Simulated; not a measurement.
# Fe3Ge (Pm-3m): further runs

The runs below take Fe3Ge through single point, equation of state, band structure, with r2SCAN, PBEsol.

Program: an electronic-structure code. These are calculated values, not measurements. Logs are shortened: lines on timing, memory, paths and dates and some standing lists are left out, and cuts for length are marked.

## (1) The structure

The structure is cubic, space group Pm-3m (No. 221). Conventional cell: a = 3.661 Å, b = 3.661 Å, c = 3.661 Å, α = 90.00°, β = 90.00°, γ = 90.00°. Ge (site symmetry m-3m) is surrounded by 12 Fe at 2.59 Å. Around Fe (site symmetry 4/mmm) lie 4 Ge at 2.59 Å and 8 Fe at 2.59 Å.

The cell comes from a database or a generator and needn't be the stable form of this composition.

## (2) Single point, r2SCAN, collinear spin, ferromagnetic start, 11.53 Å³/atom (volume scaled by 0.94)

The input, input.yaml:

```yaml
crystal:
  lattice:
    - [3.5857754603, 0.0, 0.0]
    - [0.0, 3.5857754603, 0.0]
    - [0.0, 0.0, 3.5857754603]
  atoms:
    - { symbol: Ge, position: [0.0, 0.0, 0.0] }
    - { symbol: Fe, position: [0.5, 0.0, 0.5], spin: 3.0 }
    - { symbol: Fe, position: [0.5, 0.5, 0.0], spin: 3.0 }
    - { symbol: Fe, position: [0.0, 0.5, 0.5], spin: 3.0 }
hamiltonian:
  xc: r2scan
  pseudopotentials: { kind: paw }
magnetization:
  spin_polarized: true
kpoints:
  mp_grid: { grid: [7, 7, 7] }
scf:
  occupations: { method: fermi_dirac, width: 0.05 }
output:
  forces: true
  stress: true
  eigenvalues: true
  write_density: true
  write_potential: true
  elf: true
  volumetric_format: npy
```

Potentials or basis: built-in PAW.

Command:

```bash
> dft run input.yaml --threads 2 --pin off --max-ram 5632MiB --backend cpu --events-out ev --progress --plain --runs-dir out
```

Log:

```text
Warning: RAYON_NUM_THREADS=2 ignored (pool sized by the plan → 2); use --threads N
Engine: dft, x86_64-unknown-linux-gnu
Pseudopotentials: kind: paw
Pseudopotential: Ge, paw, valence charge 14, recommended cutoff 500 eV (meta_gga), Ge.paw
Pseudopotential: Fe, paw, valence charge 16, recommended cutoff 500 eV (meta_gga), Fe.paw
Functional definition: r2SCAN
  parameter k0 = 0.174
  parameter k1 = 0.065
  parameter a1 = 4.9479
  exchange = r2scan_x(k0 = k0, k1 = k1, a1 = a1)
  correlation = r2scan_c
Crystal: 4 atoms, lattice volume = 46.105 Å³
Basis set: ecut = 500 eV, 1189 PW (Γ), exchange–correlation on 108×108×108 points (64 copies of the dense FFT grid, shifted against one another)
Bands: 43, of which v1, the nominal top of the filled ones, is band 31 counted from 1 (30 counted from 0)
Symmetry: 48 space group operations
Space group: Pm-3m (ITA 221), of the structure as read, at distance tolerance 3.6e-5 Å
Magnetic group: BNS 221.92 (UNI 1594), of the structure as read, at distance tolerance 3.6e-5 Å
k-points: 20 of 343
Non-local potential: Ge, projectors of the file, l = 0: 2, l = 1: 2, l = 2: 3, l = 3: 1
Non-local potential: Fe, projectors of the file, l = 0: 3, l = 1: 2, l = 2: 3, l = 3: 1
PAW form: soft (Blöchl's): semilocal exchange-correlation on the pseudo side does not see the compensation charge
PAW frozen core: Ge, regenerated for the run's functional (the file was generated under x = pbe(κ = 0.804, μ = 0.2195149727645171), c = pbe(β = 0.06672455060314922))
PAW frozen core: Fe, regenerated for the run's functional (the file was generated under x = pbe(κ = 0.804, μ = 0.2195149727645171), c = pbe(β = 0.06672455060314922))
PAW one-centre angular grid: Ge, 590 points (default); XC on 160 Gauss nodes
PAW one-centre angular grid: Fe, 590 points (default); XC on 160 Gauss nodes
Initial density: superposition of atomic densities (chi_scale 0.1, normalization cell)
Starting moments: Σ|m| = 9 μB on 3 of 4 sites
Initial wavefunctions: pseudopotential atomic-orbital guess
Functional: x = r2scan, c = r2scan; τ floored in thin density (d = 2e-4 eV/Å³)
SCF iter   1: F=—  HF=-17758.504988 eV  |F-HF|=—  |Δ(HF+E_count)|=         —  Δρ=6.41e-2 (↑2.81e-2 ↓6.41e-2)  dr2=2.12e0  dr2_τ=2.30e-2  dr2_m=2.53e-1  M=8.094 μB ∫|m|=8.533 μB  β_m=1.00  ethr=3.10e-3  ⟨swp⟩=5.5  Hψ=5909  notcnv=0  defer=2
Mixer restart at iter 1: flushing history
preconditioner: auto → Kerker (q_TF=auto, 2.866 Å⁻¹)  [metal: Δε(μ)=0.047 eV  Ē_g=15.153 eV  σ=0.050 eV  W_gap=0.23  n_scr=18 (ndim 8)  ℏωp=33.7 eV  f_vac=0.000  D(μ)=2.49/eV (n_scr^D=26)]
spin=Collinear: Kerker preconditioning applied to the charge; magnetization (m = ρ↑ − ρ↓) channel mixes plain (no charge-response kernel on spin).
SCF iter   2: F=—  HF=-17758.831435 eV  |F-HF|=—  |Δ(HF+E_count)|=   3.26e-1  Δρ=2.57e-2 (↑1.43e-2 ↓2.57e-2)  dr2=4.30e-1  dr2_τ=8.01e-3  dr2_m=3.31e-2  M=7.942 μB ∫|m|=8.661 μB  β_m=1.00  ethr=3.10e-3  ⟨swp⟩=2.7  Hψ=3272  notcnv=0  defer=129  κ⁻¹=1.0e0(r=1)
SCF iter   3: F=—  HF=-17759.677145 eV  |F-HF|=—  |Δ(HF+E_count)|=   8.46e-1  Δρ=1.35e-2 (↑1.23e-2 ↓1.35e-2)  dr2=2.73e-1  dr2_τ=1.20e-3  dr2_m=1.47e-3  M=7.842 μB ∫|m|=8.653 μB  β_m=1.00  ethr=6.94e-4  ⟨swp⟩=2.1  Hψ=2165  notcnv=0  defer=129  κ⁻¹=3.5e-2(r=2)
SCF iter   4: F=—  HF=-17760.149722 eV  |F-HF|=—  |Δ(HF+E_count)|=         —  Δρ=1.59e-2 (↑1.02e-2 ↓1.59e-2)  dr2=3.16e-1  dr2_τ=1.27e-3  dr2_m=2.44e-2  M=7.589 μB ∫|m|=8.409 μB  β_m=1.00  ethr=4.40e-4  ⟨swp⟩=2.5  Hψ=2147  notcnv=0  defer=129
Mixer restart at iter 4: flushing history
SCF iter   5: F=—  HF=-17760.444153 eV  |F-HF|=—  |Δ(HF+E_count)|=   2.94e-1  Δρ=1.07e-2 (↑8.15e-3 ↓1.07e-2)  dr2=2.36e-1  dr2_τ=6.11e-4  dr2_m=3.43e-3  M=7.511 μB ∫|m|=8.340 μB  β_m=1.00  ethr=4.40e-4  ⟨swp⟩=2.1  Hψ=2209  notcnv=0  defer=131  κ⁻¹=1.0e0(r=1)
SCF iter   6: F=—  HF=-17760.775595 eV  |F-HF|=—  |Δ(HF+E_count)|=   3.31e-1  Δρ=4.70e-3 (↑4.70e-3 ↓3.96e-3)  dr2=6.51e-2  dr2_τ=1.37e-4  dr2_m=3.36e-4  M=7.357 μB ∫|m|=8.189 μB  β_m=1.00  ethr=3.80e-4  ⟨swp⟩=3.0  Hψ=2884  notcnv=0  defer=141  κ⁻¹=5.6e-2(r=2)
SCF iter   7: F=—  HF=-17760.662359 eV  |F-HF|=—  |Δ(HF+E_count)|=   1.13e-1  Δρ=3.70e-3 (↑2.97e-3 ↓3.70e-3)  dr2=5.67e-3  dr2_τ=1.76e-4  dr2_m=9.70e-4  M=7.307 μB ∫|m|=8.122 μB  β_m=1.00  ethr=1.05e-4  ⟨swp⟩=2.5  Hψ=2838  notcnv=0  defer=140  κ⁻¹=8.9e-3(r=3)
SCF iter   8: F=—  HF=-17760.754404 eV  |F-HF|=—  |Δ(HF+E_count)|=   9.20e-2  Δρ=2.37e-3 (↑2.37e-3 ↓1.30e-3)  dr2=1.91e-3  dr2_τ=3.89e-5  dr2_m=3.17e-4  M=7.348 μB ∫|m|=8.163 μB  β_m=1.00  ethr=9.14e-6  ⟨swp⟩=2.4  Hψ=3445  notcnv=0  defer=140  κ⁻¹=1.1e-3(r=4)
SCF iter   9: F=—  HF=-17760.763287 eV  |F-HF|=—  |Δ(HF+E_count)|=   8.88e-3  Δρ=2.04e-3 (↑8.77e-4 ↓2.04e-3)  dr2=1.26e-3  dr2_τ=4.13e-5  dr2_m=3.21e-4  M=7.350 μB ∫|m|=8.168 μB  β_m=1.00  ethr=3.09e-6  ⟨swp⟩=2.0  Hψ=3214  notcnv=0  defer=140  κ⁻¹=6.3e-4(r=5)
SCF iter  10: F=—  HF=-17760.770335 eV  |F-HF|=—  |Δ(HF+E_count)|=   7.05e-3  Δρ=6.60e-4 (↑6.60e-4 ↓4.51e-4)  dr2=2.57e-4  dr2_τ=7.46e-6  dr2_m=2.29e-5  M=7.368 μB ∫|m|=8.186 μB  β_m=1.00  ethr=2.04e-6  ⟨swp⟩=2.0  Hψ=3219  notcnv=0  defer=140  κ⁻¹=3.6e-4(r=6)
SCF iter  11: F=—  HF=-17760.771853 eV  |F-HF|=—  |Δ(HF+E_count)|=   1.52e-3  Δρ=2.63e-4 (↑2.63e-4 ↓2.16e-4)  dr2=3.12e-5  dr2_τ=3.02e-7  dr2_m=1.49e-5  M=7.376 μB ∫|m|=8.194 μB  β_m=1.00  ethr=4.14e-7  ⟨swp⟩=2.0  Hψ=3169  notcnv=0  defer=140  κ⁻¹=5.1e-5(r=7)
SCF iter  12: F=—  HF=-17760.771892 eV  |F-HF|=—  |Δ(HF+E_count)|=   3.89e-5  Δρ=1.33e-4 (↑1.33e-4 ↓1.23e-4)  dr2=1.81e-5  dr2_τ=8.49e-8  dr2_m=1.88e-6  M=7.377 μB ∫|m|=8.196 μB  β_m=1.00  ethr=5.03e-8  ⟨swp⟩=2.4  Hψ=2830  notcnv=0  defer=140  κ⁻¹=1.0e-5(r=8)
SCF iter  13: F=—  HF=-17760.771924 eV  |F-HF|=—  |Δ(HF+E_count)|=   3.15e-5  Δρ=9.97e-5 (↑4.42e-5 ↓9.97e-5)  dr2=4.41e-6  dr2_τ=7.44e-8  dr2_m=1.15e-6  M=7.380 μB ∫|m|=8.199 μB  β_m=1.00  ethr=2.93e-8  ⟨swp⟩=2.0  Hψ=2981  notcnv=0  defer=140  κ⁻¹=1.1e-6(r=8)
SCF iter  14: F=—  HF=-17760.771925 eV  |F-HF|=—  |Δ(HF+E_count)|=   1.70e-6  Δρ=3.55e-5 (↑3.55e-5 ↓2.82e-5)  dr2=5.88e-7  dr2_τ=9.96e-9  dr2_m=2.03e-8  M=7.379 μB ∫|m|=8.198 μB  β_m=1.00  ethr=7.12e-9  ⟨swp⟩=2.0  Hψ=2251  notcnv=0  defer=140  κ⁻¹=8.6e-7(r=8)
SCF iter  15: F=—  HF=-17760.771926 eV  |F-HF|=—  |Δ(HF+E_count)|=   8.40e-7  Δρ=2.06e-5 (↑2.06e-5 ↓1.78e-5)  dr2=1.33e-7  dr2_τ=5.90e-9  dr2_m=1.03e-8  M=7.379 μB ∫|m|=8.198 μB  β_m=1.00  ethr=9.48e-10  ⟨swp⟩=2.0  Hψ=2963  notcnv=0  defer=140  κ⁻¹=3.8e-6(r=8)
SCF iter  16: F=—  HF=-17760.771928 eV  |F-HF|=—  |Δ(HF+E_count)|=   2.23e-6  Δρ=1.01e-5 (↑6.73e-6 ↓1.01e-5)  dr2=7.67e-8  dr2_τ=6.94e-10  dr2_m=2.97e-9  M=7.379 μB ∫|m|=8.198 μB  β_m=1.00  ethr=2.15e-10  ⟨swp⟩=2.6  Hψ=3118  notcnv=0  defer=140  κ⁻¹=2.8e-6(r=8)
SCF iter  17: F=—  HF=-17760.771929 eV  |F-HF|=—  |Δ(HF+E_count)|=   3.11e-7  Δρ=4.68e-6 (↑3.20e-6 ↓4.68e-6)  dr2=7.74e-9  dr2_τ=1.43e-10  dr2_m=2.70e-9  M=7.379 μB ∫|m|=8.198 μB  β_m=1.00  ethr=1.24e-10  ⟨swp⟩=2.0  Hψ=2957  notcnv=0  defer=140  κ⁻¹=1.1e-6(r=8)
SCF iter  18: F=—  HF=-17760.771929 eV  |F-HF|=—  |Δ(HF+E_count)|=   8.68e-8  Δρ=2.04e-6 (↑1.48e-6 ↓2.04e-6)  dr2=9.89e-10  dr2_τ=1.77e-11  dr2_m=6.88e-10  M=7.379 μB ∫|m|=8.198 μB  β_m=1.00  ethr=1.25e-11  ⟨swp⟩=2.0  Hψ=2973  notcnv=0  defer=140  κ⁻¹=1.5e-6(r=8)
SCF iter  19: F=-17760.771929 eV  HF=-17760.771929 eV  |F-HF|=1.09e-8  |Δ(HF+E_count)|=   6.66e-8  Δρ=3.91e-6 (↑2.44e-6 ↓3.91e-6)  dr2=1.64e-8  dr2_τ=4.47e-11  dr2_m=2.89e-10  M=7.379 μB ∫|m|=8.198 μB  ethr=1.60e-12  ⟨swp⟩=9.8  Hψ=10879  notcnv=0
SCF 1 converged in 19 iterations: F = -17760.771929 eV  dr2 = 1.64e-8
this state was not tested for a lower state beside it, because the mixer in use, unlike msr1, does not test its closes by its own steps (another_mixer; see scf.mixing.algorithm and scf.lower_state_search)
SCF converged after 19 iterations
Magnetization: 7.3788 μB (34.6894 up, 27.3106 down)
Absolute magnetization: 8.1993 μB (∫|ρ↑−ρ↓|, with the PAW one-centre terms)
Spin contamination: 0.2400 ħ² per cell (⟨S²⟩ above its minimum at these occupations)
Per-site moments (μB) at R_I (Å): [(-0.1367393895568501, 1.0459045343135582), (2.58042119751857, 1.0459045343135582), (2.5804211975185694, 1.0459045343135582), (2.5804211975185694, 1.0459045343135582)]
Free energy (F): -17760.771929 eV
Harris-Foulkes:  -17760.771929 eV  (|F-HF|=1.09e-8)
Internal energy: -17760.753101 eV  (E = F + TS)
E sigma→0 (E₀):  -17760.762515 eV
Entropy (-TS):   -0.018828 eV (-4.707 meV/atom)
Fermi energy:    19.184240 eV
--- Per-component energies (eV) ---
  E_band       = -712.734533
  E_kinetic    = 1168.460116
  E_local      = -8003.764938  (includes V_loc(G=0)·N_el)
  E_nonlocal   = 1091.587374
  E_hartree    = 3431.087265
  E_xc         = -411.727196
  E_vxc        = -576.704321  (∫ρ·V_xc dr)
  E_paw        = -6174.016088  (= ΣΔE_a)
  E_vpaw       = -1294.881184  (= ΣTr[D̂ρ^β])
  E_aug_tail   = 0.000692  (compensation charges beyond the density's cutoff)
  E_vtau       = 40.405030  (kinetic-family band-sum trace: ∫τ·v_τ [+ j·A + Jᵃ·Aᵃ] dr)
  E_ewald      = -8860.426135
  E_core_change = -1.954191  (= ΣΔE_core)
  E_smearing   = -0.018828  (= −TS)
  E_closure    = -0.000000  (closes the sum)
  Σ components = -17760.771929   (vs F -17760.771929, Δ=0.00e0)
--- Forces (eV/Å), atoms counted from 1 ---
  atom   1  Ge    -0.00000000     0.00000000    -0.00000000
  atom   2  Fe     0.00000000    -0.00000000     0.00000000
  atom   3  Fe     0.00000000     0.00000000    -0.00000000
  atom   4  Fe     0.00000000     0.00000000    -0.00000000
  max |Σ_I F_I| component: 2.38e-28 eV/Å
--- Stress (GPa, compression-positive) ---
       10.899256       0.000000       0.000000
        0.000000      10.899256       0.000000
        0.000000       0.000000      10.899256
  P = ⅓ Tr σ = 10.8993 GPa (108.993 kbar)
--- Band table (eV; the first three rows and the last of 40) ---
  k-point 0 ↑: bands = ["-73.3610", "-73.2925", "-73.2925", "-38.1696", "-38.1696", "-38.1696", "-38.0566", "-38.0566", "-38.0566", "-37.8537", "-37.8537", "-37.8537", "-6.3421", "-6.3421", "-6.3355", "-6.3355", "-6.3355", "5.9902", "12.6075", "13.8791", "13.8791", "14.2281", "14.2281", "14.2281", "16.1960", "16.1960", "16.1960", "16.9375", "16.9375", "17.6773", "17.7832", "17.7832", "17.7832", "18.2303", "18.2303", "18.2303", "22.7208", "25.9888", "25.9888", "29.3877", "29.3877", "29.3877", "32.7331"]
  k-point 1 ↑: bands = ["-73.3580", "-73.2955", "-73.2925", "-38.1627", "-38.1627", "-38.1599", "-38.0588", "-38.0588", "-38.0574", "-37.8652", "-37.8585", "-37.8585", "-6.3410", "-6.3373", "-6.3353", "-6.3350", "-6.3350", "6.2251", "12.7123", "13.6087", "14.0461", "14.2102", "14.2102", "14.2943", "15.9483", "15.9483", "16.1167", "16.6590", "16.9347", "17.1427", "17.4875", "17.4875", "17.5664", "18.2307", "19.0017", "19.0017", "23.3171", "25.9458", "26.7550", "28.8471", "28.8471", "28.8497", "31.9661"]
  k-point 2 ↑: bands = ["-73.3498", "-73.3036", "-73.2924", "-38.1447", "-38.1447", "-38.1348", "-38.0658", "-38.0658", "-38.0590", "-37.8943", "-37.8696", "-37.8696", "-6.3385", "-6.3347", "-6.3338", "-6.3338", "-6.3264", "6.8832", "12.2990", "13.2931", "14.1228", "14.1228", "14.4687", "14.4913", "15.7303", "15.7303", "15.9130", "16.0232", "16.6401", "16.8935", "17.0504", "17.0504", "17.2817", "18.2314", "20.4165", "20.4165", "23.6732", "25.8311", "27.0680", "27.0704", "27.0704", "30.1988", "30.6984"]
  k-point 19 ↓: bands = ["-69.3780", "-69.3739", "-69.3739", "-34.3442", "-34.3411", "-34.3411", "-34.2758", "-34.0746", "-34.0746", "-34.0722", "-33.8778", "-33.8778", "-6.3679", "-6.3679", "-6.3678", "-6.3315", "-6.3315", "9.2135", "13.8351", "14.3541", "14.3541", "15.7050", "15.7050", "15.9838", "17.7655", "18.3502", "18.3502", "18.5012", "20.4789", "20.4789", "20.5077", "20.6603", "20.6603", "21.1585", "21.1585", "21.1660", "22.3612", "25.4855", "25.4855", "26.0990", "35.1712", "35.1712", "35.5949"]
```

Run time: 6 s. Hardware: 2 threads of Intel Xeon 6975P-C (Granite Rapids), shared host; peak memory 0.54 GiB.

What came out:

```
Free energy            : -17760.7719 eV
Pressure               : 10.9 GPa
Band gap on the k mesh : none (metal or under the smearing width)
Net moment             : 7.38 μB per cell
Absolute moment        : 8.20 μB per cell
Site moments           : Ge -0.14; Fe +2.58 μB
```

Caveat: the magnetic or orbital state may not be the lowest; the PAW data sets come from PBE, with cores solved anew for the run's functional, which leaves a small shift of forces and pressure.

## (3) Single point, r2SCAN, collinear spin, ferromagnetic start, 11.77 Å³/atom (volume scaled by 0.96)

Edit input.yaml of step 2 so:

```diff
@@ -2,5 +2,5 @@
   lattice:
-    - [3.5857754603, 0.0, 0.0]
-    - [0.0, 3.5857754603, 0.0]
-    - [0.0, 0.0, 3.5857754603]
+    - [3.6110282322, 0.0, 0.0]
+    - [0.0, 3.6110282322, 0.0]
+    - [0.0, 0.0, 3.6110282322]
   atoms:
@@ -23,5 +23 @@
   eigenvalues: true
-  write_density: true
-  write_potential: true
-  elf: true
-  volumetric_format: npy
```

Potentials or basis: built-in PAW.

Command:

```bash
> dft run input.yaml --threads 2 --pin off --max-ram 5632MiB --backend cpu --events-out ev --progress --plain --runs-dir out
```

It took 5.6 s on 2 threads of Intel Xeon 6975P-C (Granite Rapids), shared host; peak memory 0.54 GiB.

It converged, with:

```
Free energy            : -17760.8282 eV
Pressure               : 7.7 GPa
Band gap on the k mesh : none (metal or under the smearing width)
Net moment             : 7.61 μB per cell
Absolute moment        : 8.43 μB per cell
Site moments           : Ge -0.13; Fe +2.66 μB
```

Caveat: the magnetic or orbital state may not be the lowest; the PAW data sets come from PBE, with cores solved anew for the run's functional, which leaves a small shift of forces and pressure.

## (4) Single point, r2SCAN, collinear spin, ferromagnetic start, 12.02 Å³/atom (volume scaled by 0.98)

Edit input.yaml of step 3 so:

```diff
@@ -2,5 +2,5 @@
   lattice:
-    - [3.6110282322, 0.0, 0.0]
-    - [0.0, 3.6110282322, 0.0]
-    - [0.0, 0.0, 3.6110282322]
+    - [3.6359326622, 0.0, 0.0]
+    - [0.0, 3.6359326622, 0.0]
+    - [0.0, 0.0, 3.6359326622]
   atoms:
@@ -23 +23,5 @@
   eigenvalues: true
+  write_density: true
+  write_potential: true
+  elf: true
+  volumetric_format: npy
```

Command:

```bash
> dft run input.yaml --threads 2 --pin off --max-ram 5632MiB --backend cpu --events-out ev --progress --plain --runs-dir out
```

It took 6.2 s on 2 threads of Intel Xeon 6975P-C (Granite Rapids), shared host; peak memory 0.54 GiB.

The run converged. Its results:

```yaml
Free_energy: -17760.8658 eV
Pressure: 4.5 GPa
Band_gap_on_the_k_mesh: none (metal or under the smearing width)
Net_moment: 7.79 μB per cell
Absolute_moment: 8.62 μB per cell
Site_moments: Ge -0.13; Fe +2.72 μB
```

Caveat: the magnetic or orbital state may not be the lowest; the PAW data sets come from PBE, with cores solved anew for the run's functional, which leaves a small shift of forces and pressure.

## (5) Single point, r2SCAN, collinear spin, ferromagnetic start, 12.26 Å³/atom

Edit input.yaml of step 4 so:

```diff
@@ -2,5 +2,5 @@
   lattice:
-    - [3.6359326622, 0.0, 0.0]
-    - [0.0, 3.6359326622, 0.0]
-    - [0.0, 0.0, 3.6359326622]
+    - [3.66050052, 0.0, 0.0]
+    - [0.0, 3.66050052, 0.0]
+    - [0.0, 0.0, 3.66050052]
   atoms:
@@ -23,5 +23 @@
   eigenvalues: true
-  write_density: true
-  write_potential: true
-  elf: true
-  volumetric_format: npy
```

Command:

```bash
> dft run input.yaml --threads 2 --pin off --max-ram 5632MiB --backend cpu --events-out ev --progress --plain --runs-dir out
```

Run time: 5.9 s. Hardware: 2 threads of Intel Xeon 6975P-C (Granite Rapids), shared host; peak memory 0.54 GiB.

The run converged. Its results:

```
Free energy            : -17760.8833 eV
Pressure               : 1.2 GPa
Band gap on the k mesh : none (metal or under the smearing width)
Net moment             : 7.91 μB per cell
Absolute moment        : 8.75 μB per cell
Site moments           : Ge -0.13; Fe +2.76 μB
```

Caveat: the magnetic or orbital state may not be the lowest; the PAW data sets come from PBE, with cores solved anew for the run's functional, which leaves a small shift of forces and pressure.

## (6) Single point, r2SCAN, collinear spin, ferromagnetic start, 12.51 Å³/atom (volume scaled by 1.02)

Edit input.yaml of step 5 so:

```diff
@@ -2,5 +2,5 @@
   lattice:
-    - [3.66050052, 0.0, 0.0]
-    - [0.0, 3.66050052, 0.0]
-    - [0.0, 0.0, 3.66050052]
+    - [3.6847429518, 0.0, 0.0]
+    - [0.0, 3.6847429518, 0.0]
+    - [0.0, 0.0, 3.6847429518]
   atoms:
@@ -23 +23,5 @@
   eigenvalues: true
+  write_density: true
+  write_potential: true
+  elf: true
+  volumetric_format: npy
```

Potentials or basis: built-in PAW.

Command:

```bash
> dft run input.yaml --threads 2 --pin off --max-ram 5632MiB --backend cpu --events-out ev --progress --plain --runs-dir out
```

It took 6.3 s on 2 threads of Intel Xeon 6975P-C (Granite Rapids), shared host; peak memory 0.55 GiB.

The run converged. Its results:

```yaml
Free_energy: -17760.8815 eV
Pressure: -1.8 GPa
Band_gap_on_the_k_mesh: none (metal or under the smearing width)
Net_moment: 8.00 μB per cell
Absolute_moment: 8.87 μB per cell
Site_moments: Ge -0.13; Fe +2.80 μB
```

Caveat: the magnetic or orbital state may not be the lowest; the PAW data sets come from PBE, with cores solved anew for the run's functional, which leaves a small shift of forces and pressure.

## (7) Single point, r2SCAN, collinear spin, ferromagnetic start, 12.75 Å³/atom (volume scaled by 1.04)

Edit input.yaml of step 6 so:

```diff
@@ -2,5 +2,5 @@
   lattice:
-    - [3.6847429518, 0.0, 0.0]
-    - [0.0, 3.6847429518, 0.0]
-    - [0.0, 0.0, 3.6847429518]
+    - [3.7086705245, 0.0, 0.0]
+    - [0.0, 3.7086705245, 0.0]
+    - [0.0, 0.0, 3.7086705245]
   atoms:
```

Command:

```bash
> dft run input.yaml --threads 2 --pin off --max-ram 5632MiB --backend cpu --events-out ev --progress --plain --runs-dir out
```

Run time: 6.3 s. Hardware: 2 threads of Intel Xeon 6975P-C (Granite Rapids), shared host; peak memory 0.57 GiB.

The run converged. Its results:

| Property | Result |
| --- | --- |
| Free energy | -17760.8617 eV |
| Pressure | -4.6 GPa |
| Band gap on the k mesh | none (metal or under the smearing width) |
| Net moment | 8.07 μB per cell |
| Absolute moment | 8.97 μB per cell |
| Site moments | Ge -0.13; Fe +2.82 μB |

Caveat: the magnetic or orbital state may not be the lowest; the PAW data sets come from PBE, with cores solved anew for the run's functional, which leaves a small shift of forces and pressure.

(Part 1 of 2 ends here.)
